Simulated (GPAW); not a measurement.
Crystal: SiC (Moissanite).

```xyz
4
Lattice="3.0760 0.0000 0.0000 -1.5380 2.6639 0.0000 0.0000 0.0000 5.0480" Properties=species:S:1:pos:R:3 pbc="T T T"
Si    1.5380    0.8880    2.5240
Si    0.0000    1.7759    0.0000
C     1.5380    0.8880    4.4675
C     0.0000    1.7759    1.9435
```

- Program: GPAW 26.7.0
- Task: relaxation of cell and atoms
- Functional: TPSS
- Dispersion: D3
- Potentials or basis: GPAW PAW data sets (gpaw-data 1.2.1)
- Cutoff: 800 eV
- Basis: pw
- k mesh: 7 × 7 × 4
- Occupations: fermi-dirac, width 0.05 eV
- Spin: no spin polarisation

At the start: pressure 0.4 GPa; volume 10.34 Å³/atom.

Problem. How do energy, volume and symmetry change on relaxing?

Solution. Over 17 steps the energy falls by 8.9 meV/atom and the volume is 10.35 Å³/atom (+0.1 %); space group P6_3mc (No. 186, to 0.05 Å).

The path:
| step | energy change (eV) | largest force (eV/Å) | pressure (GPa) | volume (Å³) |
| --- | --- | --- | --- | --- |
| 1 | 0.0000 | 0.7452 | 0.43 | 41.36 |
| 2 | -0.0194 | 0.5151 | 0.24 | 41.37 |
| 3 | -0.0351 | 0.0855 | 0.05 | 41.39 |
| 4 | -0.0258 | 0.4287 | 0.02 | 41.40 |
| 5 | -0.0276 | 0.3846 | 0.01 | 41.40 |
| 6 | -0.0306 | 0.3020 | -0.01 | 41.40 |
| 7 | -0.0335 | 0.1912 | -0.03 | 41.40 |
| 8 | -0.0353 | 0.0647 | -0.03 | 41.40 |
| 9 | -0.0354 | 0.0636 | -0.02 | 41.40 |
| 10 | -0.0354 | 0.0622 | -0.02 | 41.40 |
| 11 | -0.0354 | 0.0594 | -0.02 | 41.40 |
| 12 | -0.0354 | 0.0553 | -0.02 | 41.40 |
| 13 | -0.0355 | 0.0499 | -0.02 | 41.40 |
| 14 | -0.0355 | 0.0435 | -0.02 | 41.40 |
| 15 | -0.0355 | 0.0361 | -0.02 | 41.40 |
| 16 | -0.0356 | 0.0279 | -0.02 | 41.40 |
| 17 | -0.0356 | 0.0182 | -0.02 | 41.40 |

Final structure:
```
Si C
1.0
     3.07780    0.00000    0.00000
    -1.53890    2.66545    0.00000
     0.00000    0.00000    5.04638
Si C
2 2
Cartesian
  1.5389 0.8885 2.5454
  0.0000 1.7770 0.0222
  1.5389 0.8885 4.4438
  0.0000 1.7770 1.9206
```

Caveat: the real-space grid changes only in steps as the cell moves; the PAW data sets were made with another functional, which shifts forces and pressure a little.

The TPSS+D3 cell relaxation behind this (4 atoms in its input) needed 16 min on one thread of Intel Xeon 6975P-C (Granite Rapids). The host was shared with other jobs, which can slow a run.
